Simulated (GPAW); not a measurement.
# C (Fd-3m) in GPAW: notebook

The runs below take C through relaxation of cell and atoms, with PBEsol+D3(BJ)+ATM, PBEsol+D4.

All numbers are computed with GPAW 26.7.0; they aren't measurements. Logs are shortened: lines on timing, memory, paths and dates and some standing lists are left out, and cuts for length are marked. The log counts tension as positive stress, the text compression.

### Step 1. The structure

It takes space group Fd-3m (No. 227, cubic). Conventional cell: a = 3.567 Å, b = 3.567 Å, c = 3.567 Å, α = 90.00°, β = 90.00°, γ = 90.00°. Around C (site symmetry -43m) lie 4 C at 1.54 Å.

This isn't the form of C at room conditions, which is graphite.

### Step 2. Relaxation of cell and atoms, PBEsol+D3(BJ)+ATM

run.py reads:

```python
from ase import Atoms
from ase.calculators.mixing import SumCalculator
from ase.filters import FrechetCellFilter
from ase.io import write
from ase.optimize import BFGS
from dftd3.ase import DFTD3
from gpaw import GPAW, PW, setup_paths

setup_paths.insert(0, '.')

atoms = Atoms(['C', 'C'],
              cell=[[0.0, 1.78337, 1.78337],
                    [1.78337, 0.0, 1.78337],
                    [1.78337, 1.78337, 0.0]],
              scaled_positions=[[0.75, 0.75, 0.75],
                                [0.5, 0.5, 0.5]],
              pbc=True)

calc = GPAW(mode=PW(800),
            xc='PBEsol',
            kpts={'size': (13, 13, 13), 'gamma': True},
            occupations={'name': 'fermi-dirac', 'width': 0.05},
            nbands=11,
            convergence={'density': 1e-05, 'forces': 0.0001},
            maxiter=150,
            txt='gpaw.txt')
atoms.calc = SumCalculator([calc, DFTD3(damping='d3bj', params_tweaks=dict(method='pbesol', atm=True))])
opt = BFGS(FrechetCellFilter(atoms), trajectory='relax.traj', logfile='-')
done = opt.run(fmax=0.02, steps=60)
calc.write('gs.gpw')
write('result.traj', atoms)
print('Converged:', done)
print('Cell:', atoms.cell.cellpar().round(4))
print('Volume:', round(atoms.get_volume(), 4))
print(atoms.get_scaled_positions().round(5))
```

Potentials or basis: PAW data sets generated in the run's folder for this functional, pw.

The run is started by

```console
> gpaw-setup -f PBEsol C
> OMP_NUM_THREADS=1 python run.py
```

gpaw.txt:

```text
__  _  _
 | _ |_)|_||  |
 |__||  | ||/\| - 26.7.0

Input parameters:
  mode=PW(ecut=800.0),
  convergence={'density': 1e-05, 'forces': 0.0001},
  kpts=MonkhorstPack(size=(13, 13, 13), gamma=True),
  maxiter=150,
  nbands=11,
  occupations=Occupations(name='fermi-dirac', width=0.05),
  xc=XC(name='PBEsol')

Diagonalizing LCAO Hamiltonian
Converting LCAO to pw mode

          C
       C

Atoms  # Å, Bohr magnetons
|   | symbol |        x |        y |        z |    initial magnetic moments |
|---|--------|----------|----------|----------|-----------------------------|
| 0 |      C | 2.675055 | 2.675055 | 2.675055 | ( 0.0000,  0.0000,  0.0000) |
| 1 |      C | 1.783370 | 1.783370 | 1.783370 | ( 0.0000,  0.0000,  0.0000) |

Unit cell  # Å
| periodic |        x |        y |        z |  lengths |    angles |
|----------|----------|----------|----------|----------|-----------|
|      yes | 0.000000 | 1.783370 | 1.783370 | 2.522066 | 60.000000 |
|      yes | 1.783370 | 0.000000 | 1.783370 | 2.522066 | 60.000000 |
|      yes | 1.783370 | 1.783370 | 0.000000 | 2.522066 | 60.000000 |

Number of symmetries: 24
Symmetry operations  # r_c * U_cc + t_c -> r_c
|    | kind |            matrix            |
|----|------|------------------------------|
|  0 |  E   |  1, 0, 0,  0, 1, 0,  0, 0, 1 |
|  1 |  σ   |  1, 0, 0,  0, 0, 1,  0, 1, 0 |
|  2 |  σ   |  1, 0,-1,  0, 1,-1,  0, 0,-1 |
|  3 |  C3  |  1, 0,-1,  0, 0,-1,  0, 1,-1 |
|  4 |  C3  |  1,-1, 0,  0,-1, 1,  0,-1, 0 |
|  5 |  σ   |  1,-1, 0,  0,-1, 0,  0,-1, 1 |
|  6 |  σ   |  0, 1, 0,  1, 0, 0,  0, 0, 1 |
|  7 |  C3  |  0, 1, 0,  0, 0, 1,  1, 0, 0 |
|  8 |  C2  |  0, 1,-1,  1, 0,-1,  0, 0,-1 |
|  9 |  S4  |  0, 1,-1,  0, 0,-1,  1, 0,-1 |
| 10 |  C3  |  0, 0, 1,  1, 0, 0,  0, 1, 0 |
| 11 |  σ   |  0, 0, 1,  0, 1, 0,  1, 0, 0 |
| 12 |  S4  |  0, 0,-1,  1, 0,-1,  0, 1,-1 |
| 13 |  C3  |  0, 0,-1,  0, 1,-1,  1, 0,-1 |
[... 119 lines left out ...]
SCF iterations
|iter     | |      energy | eigst |  dens |force |
|---------|-|-------------|-------|-------|------|
|iter:   1| |  -19.814421 | +0.14 |       |      |
|iter:   2| |  -19.738950 | -2.78 | -0.81 |      |
|iter:   3| |  -19.262760 | -1.54 | -0.83 |      |
|iter:   4| |  -19.255355 | -2.73 | -1.50 |      |
|iter:   5| |  -19.255746 | -4.45 | -2.23 |      |
|iter:   6| |  -19.255748c| -6.52 | -3.46 |      |
|iter:   7| |  -19.255749c| -8.02c| -4.13 |      |
|iter:   8| |  -19.255749c| -9.01c| -5.56c|      |
|iter:   9| |  -19.255749c|-10.32c| -6.27c|-16.20c|

Converged in 9 steps
Energy contributions relative to reference atoms: (reference = -2045.923931)

Energy contributions:
  Kinetic:          16.831961
  Coulomb:         -15.921582
  Zero:              0.044205
  External:          0.000000
  Xc:              -20.210333
  Entropy:          -0.000000
  Spinorbit:         0.000000
  ----------------------------
  Free energy:     -19.255749
  Extrapolated:    -19.255749
[... 26 lines left out ...]
Stress tensor  # eV/Ang^3
|         x |         y |         z |
|-----------|-----------|-----------|
|  0.032203 | -0.000000 | -0.000000 |
| -0.000000 |  0.032203 |  0.000000 |
| -0.000000 |  0.000000 |  0.032203 |

Forces  # eV/Ang
|       x |       y |        z |
|---------|---------|----------|
| 0.00000 | 0.00000 | -0.00000 |  # C    0
| 0.00000 | 0.00000 |  0.00000 |  # C    1

Interpolating wave functions to new cell

          C
       C

Atoms  # Å, Bohr magnetons
|   | symbol |        x |        y |        z |    initial magnetic moments |
|---|--------|----------|----------|----------|-----------------------------|
| 0 |      C | 2.669629 | 2.669629 | 2.669629 | ( 0.0000,  0.0000,  0.0000) |
| 1 |      C | 1.779753 | 1.779753 | 1.779753 | ( 0.0000,  0.0000,  0.0000) |

Unit cell  # Å
| periodic |         x |         y |        z |  lengths |    angles |
|----------|-----------|-----------|----------|----------|-----------|
|      yes | -0.000000 |  1.779753 | 1.779753 | 2.516951 | 60.000000 |
|      yes |  1.779753 | -0.000000 | 1.779753 | 2.516951 | 60.000000 |
|      yes |  1.779753 |  1.779753 | 0.000000 | 2.516951 | 60.000000 |

Number of symmetries: 24
Symmetry operations  # r_c * U_cc + t_c -> r_c
|    | kind |            matrix            |
|----|------|------------------------------|
|  0 |  E   |  1, 0, 0,  0, 1, 0,  0, 0, 1 |
|  1 |  σ   |  1, 0, 0,  0, 0, 1,  0, 1, 0 |
|  2 |  σ   |  1, 0,-1,  0, 1,-1,  0, 0,-1 |
|  3 |  C3  |  1, 0,-1,  0, 0,-1,  0, 1,-1 |
|  4 |  C3  |  1,-1, 0,  0,-1, 1,  0,-1, 0 |
|  5 |  σ   |  1,-1, 0,  0,-1, 0,  0,-1, 1 |
|  6 |  σ   |  0, 1, 0,  1, 0, 0,  0, 0, 1 |
|  7 |  C3  |  0, 1, 0,  0, 0, 1,  1, 0, 0 |
|  8 |  C2  |  0, 1,-1,  1, 0,-1,  0, 0,-1 |
|  9 |  S4  |  0, 1,-1,  0, 0,-1,  1, 0,-1 |
| 10 |  C3  |  0, 0, 1,  1, 0, 0,  0, 1, 0 |
| 11 |  σ   |  0, 0, 1,  0, 1, 0,  1, 0, 0 |
| 12 |  S4  |  0, 0,-1,  1, 0,-1,  0, 1,-1 |
| 13 |  C3  |  0, 0,-1,  0, 1,-1,  1, 0,-1 |
[... 119 lines left out ...]
SCF iterations
|iter     | |      energy | eigst |  dens |force |
|---------|-|-------------|-------|-------|------|
|iter:   1| |  -19.257229 | -2.40 |       |      |
|iter:   2| |  -19.257209 | -6.44 | -2.64 |      |
|iter:   3| |  -19.257081c| -4.75 | -2.67 |      |
|iter:   4| |  -19.257080c| -5.93 | -3.39 |      |
|iter:   5| |  -19.257081c| -7.38 | -4.22 |      |
|iter:   6| |  -19.257081c| -7.71c| -4.90 |      |
|iter:   7| |  -19.257081c| -8.56c| -5.91c|      |
|iter:   8| |  -19.257081c| -9.68c| -6.47c|-16.10c|

Converged in 8 steps
Energy contributions relative to reference atoms: (reference = -2045.923931)

Energy contributions:
  Kinetic:          17.432652
  Coulomb:         -16.375363
  Zero:              0.044122
  External:          0.000000
  Xc:              -20.358491
  Entropy:          -0.000000
  Spinorbit:         0.000000
  ----------------------------
  Free energy:     -19.257081
  Extrapolated:    -19.257081
[... 26 lines left out ...]
Stress tensor  # eV/Ang^3
|         x |         y |         z |
|-----------|-----------|-----------|
|  0.015535 | -0.000000 | -0.000000 |
| -0.000000 |  0.015535 | -0.000000 |
| -0.000000 | -0.000000 |  0.015535 |

Forces  # eV/Ang
|        x |        y |       z |
|----------|----------|---------|
|  0.00000 | -0.00000 | 0.00000 |  # C    0
| -0.00000 |  0.00000 | 0.00000 |  # C    1

Interpolating wave functions to new cell

          C
       C

Atoms  # Å, Bohr magnetons
|   | symbol |        x |        y |        z |    initial magnetic moments |
|---|--------|----------|----------|----------|-----------------------------|
| 0 |      C | 2.658792 | 2.658792 | 2.658792 | ( 0.0000,  0.0000,  0.0000) |
| 1 |      C | 1.772528 | 1.772528 | 1.772528 | ( 0.0000,  0.0000,  0.0000) |

Unit cell  # Å
| periodic |         x |         y |        z |  lengths |    angles |
|----------|-----------|-----------|----------|----------|-----------|
|      yes | -0.000000 |  1.772528 | 1.772528 | 2.506733 | 60.000000 |
|      yes |  1.772528 | -0.000000 | 1.772528 | 2.506733 | 60.000000 |
|      yes |  1.772528 |  1.772528 | 0.000000 | 2.506733 | 60.000000 |

Number of symmetries: 24
Symmetry operations  # r_c * U_cc + t_c -> r_c
|    | kind |            matrix            |
|----|------|------------------------------|
|  0 |  E   |  1, 0, 0,  0, 1, 0,  0, 0, 1 |
|  1 |  σ   |  1, 0, 0,  0, 0, 1,  0, 1, 0 |
|  2 |  σ   |  1, 0,-1,  0, 1,-1,  0, 0,-1 |
|  3 |  C3  |  1, 0,-1,  0, 0,-1,  0, 1,-1 |
|  4 |  C3  |  1,-1, 0,  0,-1, 1,  0,-1, 0 |
|  5 |  σ   |  1,-1, 0,  0,-1, 0,  0,-1, 1 |
|  6 |  σ   |  0, 1, 0,  1, 0, 0,  0, 0, 1 |
|  7 |  C3  |  0, 1, 0,  0, 0, 1,  1, 0, 0 |
|  8 |  C2  |  0, 1,-1,  1, 0,-1,  0, 0,-1 |
|  9 |  S4  |  0, 1,-1,  0, 0,-1,  1, 0,-1 |
| 10 |  C3  |  0, 0, 1,  1, 0, 0,  0, 1, 0 |
| 11 |  σ   |  0, 0, 1,  0, 1, 0,  1, 0, 0 |
| 12 |  S4  |  0, 0,-1,  1, 0,-1,  0, 1,-1 |
| 13 |  C3  |  0, 0,-1,  0, 1,-1,  1, 0,-1 |
[... 119 lines left out ...]
SCF iterations
|iter     | |      energy | eigst |  dens |force |
|---------|-|-------------|-------|-------|------|
|iter:   1| |  -19.256704 | -1.80 |       |      |
|iter:   2| |  -19.256623 | -5.85 | -2.34 |      |
|iter:   3| |  -19.256115c| -4.15 | -2.37 |      |
|iter:   4| |  -19.256111c| -5.33 | -3.09 |      |
|iter:   5| |  -19.256113c| -6.78 | -3.92 |      |
|iter:   6| |  -19.256113c| -7.99c| -4.60 |      |
|iter:   7| |  -19.256113c| -9.05c| -5.65c|      |
|iter:   8| |  -19.256113c|-10.54c| -6.40c|-15.67c|

Converged in 8 steps
Energy contributions relative to reference atoms: (reference = -2045.923931)

Energy contributions:
  Kinetic:          18.651712
  Coulomb:         -17.294672
  Zero:              0.043923
  External:          0.000000
  Xc:              -20.657076
  Entropy:           0.000000
  Spinorbit:         0.000000
  ----------------------------
  Free energy:     -19.256113
  Extrapolated:    -19.256113
[... 26 lines left out ...]
Stress tensor  # eV/Ang^3
|         x |         y |         z |
|-----------|-----------|-----------|
| -0.019014 | -0.000000 |  0.000000 |
| -0.000000 | -0.019014 |  0.000000 |
|  0.000000 |  0.000000 | -0.019014 |

Forces  # eV/Ang
|        x |        y |        z |
|----------|----------|----------|
| -0.00000 | -0.00000 | -0.00000 |  # C    0
|  0.00000 |  0.00000 |  0.00000 |  # C    1

# Writing to gs.gpw (mode='')
```

It took 37 s on 1 thread of Arm Neoverse V2, shared host; peak memory 0.17 GiB.

Results:

```
Free energy                            : -19.4891 eV
Relaxed volume                         : 5.57 Å³/atom
Relaxed cell                           : a = 2.507 Å, b = 2.507 Å, c = 2.507 Å, α = 60.00°, β = 60.00°, γ = 60.00°
Space group after relaxing (to 0.05 Å) : Fd-3m (No. 227)
Energy gained by relaxing              : 2.1 meV/atom
Ionic steps                            : 3
Pressure after relaxing                : 0.1 GPa
Band gap on the k mesh                 : 4.05 eV, indirect (least direct gap 5.59 eV)
Dispersion energy per atom             : -0.116 eV
```

Step by step:
```csv
step,energy change (eV),largest force (eV/Å),pressure (GPa),volume (Å³)
1,0.0000,0.0000,-8.03,11.34
2,-0.0026,0.0000,-5.39,11.27
3,-0.0041,0.0000,0.09,11.14
```

Final structure:
```xyz
2
Lattice="0.0000 1.7725 1.7725 1.7725 0.0000 1.7725 1.7725 1.7725 0.0000" Properties=species:S:1:pos:R:3 pbc="T T T"
C     2.6588    2.6588    2.6588
C     1.7725    1.7725    1.7725
```

Caveat: the real-space grid changes only in steps as the cell moves; an odd mesh through Γ misses points on the zone boundary, where band edges often lie.

### Step 3. Relaxation of cell and atoms, PBEsol+D4

run.py: that of step 2 with these lines changed.

```diff
@@ -5,3 +5,3 @@
 from ase.optimize import BFGS
-from dftd3.ase import DFTD3
+from dftd4.ase import DFTD4
 from gpaw import GPAW, PW, setup_paths
@@ -26,3 +26,3 @@
             txt='gpaw.txt')
-atoms.calc = SumCalculator([calc, DFTD3(damping='d3bj', params_tweaks=dict(method='pbesol', atm=True))])
+atoms.calc = SumCalculator([calc, DFTD4(method='pbesol')])
 opt = BFGS(FrechetCellFilter(atoms), trajectory='relax.traj', logfile='-')
```

Potentials or basis: PAW data sets generated in the run's folder for this functional, pw.

The run is started by

```console
> gpaw-setup -f PBEsol C
> OMP_NUM_THREADS=1 python run.py
```

Run time: 45 s. Hardware: 1 thread of Arm Neoverse V2, shared host; peak memory 0.17 GiB.

The run converged. Its results:

* Free energy: -19.4978 eV
* Relaxed volume: 5.57 Å³/atom
* Relaxed cell: a = 2.506 Å, b = 2.506 Å, c = 2.506 Å, α = 60.00°, β = 60.00°, γ = 60.00°
* Space group after relaxing (to 0.05 Å): Fd-3m (No. 227)
* Energy gained by relaxing: 2.1 meV/atom
* Ionic steps: 3
* Pressure after relaxing: 0.1 GPa
* Band gap on the k mesh: 4.05 eV, indirect (least direct gap 5.60 eV)
* Dispersion energy per atom: -0.121 eV

The path:
| step | energy change (eV) | largest force (eV/Å) | pressure (GPa) | volume (Å³) |
| --- | --- | --- | --- | --- |
| 1 | 0.0000 | 0.0000 | -8.18 | 11.34 |
| 2 | -0.0027 | 0.0000 | -5.49 | 11.27 |
| 3 | -0.0043 | 0.0000 | 0.09 | 11.13 |

Final structure:
```
CELL_PARAMETERS angstrom
0.00000 1.77232 1.77232
1.77232 0.00000 1.77232
1.77232 1.77232 0.00000
ATOMIC_POSITIONS crystal
C 0.75000 0.75000 0.75000
C 0.50000 0.50000 0.50000
```

Levels at points of the mesh, in eV from the valence-band top:
| k point | band 2 | band 3 | band 4 | band 5 | band 6 | band 7 |
| --- | --- | --- | --- | --- | --- | --- |
| (0.00, 0.00, 0.00) | 0.00 | 0.00 | 0.00 | 5.60 | 5.60 | 5.60 |

Caveat: the real-space grid changes only in steps as the cell moves; an odd mesh through Γ misses points on the zone boundary, where band edges often lie.

### Step 4. Against experiment

Step 2. The cell as given is a measured one (5.67 Å³/atom); PBEsol+D3(BJ)+ATM puts the equilibrium volume -1.8 % from it, thermal expansion not counted.

Step 3. The cell as given is a measured one (5.67 Å³/atom); PBEsol+D4 puts the equilibrium volume -1.8 % from it, thermal expansion not counted.
